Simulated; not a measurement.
CrB2: single point with PBE

CrB2:

```
CELL_PARAMETERS angstrom
2.97000 0.00000 0.00000
-1.48500 2.57210 0.00000
0.00000 0.00000 3.07000
ATOMIC_POSITIONS crystal
Cr 0.00000 0.00000 0.00000
B 0.66667 0.33333 0.50000
B 0.33333 0.66667 0.50000
```

| Item | Value |
| --- | --- |
| Program | unnamed code |
| Task | single point |
| Functional | PBE |
| Potentials or basis | built-in PAW |
| Cutoff | 420 eV (not typed: the program's choice for these potentials) |
| k mesh | 10 × 10 × 9 |
| Occupations | gaussian, width 0.011 eV |
| Spin | collinear spin, ferromagnetic start |
| Starting moments | [3.0, 0.0, 0.0] μB |

The pressure is -4.2 GPa and the band gap on the k mesh is none (metal or under the smearing width). The net moment is 1.28 μB per cell and the absolute moment is 1.37 μB per cell. The site moments are Cr +1.21; B -0.01 μB.

Stress tensor (GPa, compression positive):
```
-3.16  0.00  0.00
 0.00 -3.16  0.00
 0.00  0.00 -6.37
```

Levels at points of the mesh, in eV from the Fermi level:
Spin up:
| k point | band 7 | band 8 | band 9 | band 10 | band 11 | band 12 | band 13 | band 14 | band 15 | band 16 |
| --- | --- | --- | --- | --- | --- | --- | --- | --- | --- | --- |
| (0.00, 0.00, 0.00) | -3.86 | -3.75 | -2.80 | -0.47 | -0.47 | 2.05 | 2.05 | 5.23 | 5.23 | 7.23 |
| (0.00, -0.50, 0.00) | -4.10 | -4.07 | -3.81 | -0.84 | -0.07 | 0.39 | 3.38 | 5.66 | 7.18 | 7.40 |
Spin down:
| k point | band 6 | band 7 | band 8 | band 9 | band 10 | band 11 | band 12 | band 13 |
| --- | --- | --- | --- | --- | --- | --- | --- | --- |
| (0.00, 0.00, 0.00) | -3.41 | -3.41 | -2.78 | -2.47 | 0.43 | 0.43 | 2.75 | 2.75 |
| (0.00, -0.50, 0.00) | -10.33 | -4.07 | -3.68 | -2.82 | 0.02 | 1.17 | 1.93 | 3.36 |

Run time: 2.4 s on 2 threads of Intel(R) Xeon(R) Platinum 8488C (Sapphire Rapids), with other jobs on the host, peak memory 0.39 GiB.

Caveat: a cell with one magnetic atom can't hold antiferromagnetic order, which such compounds often take.
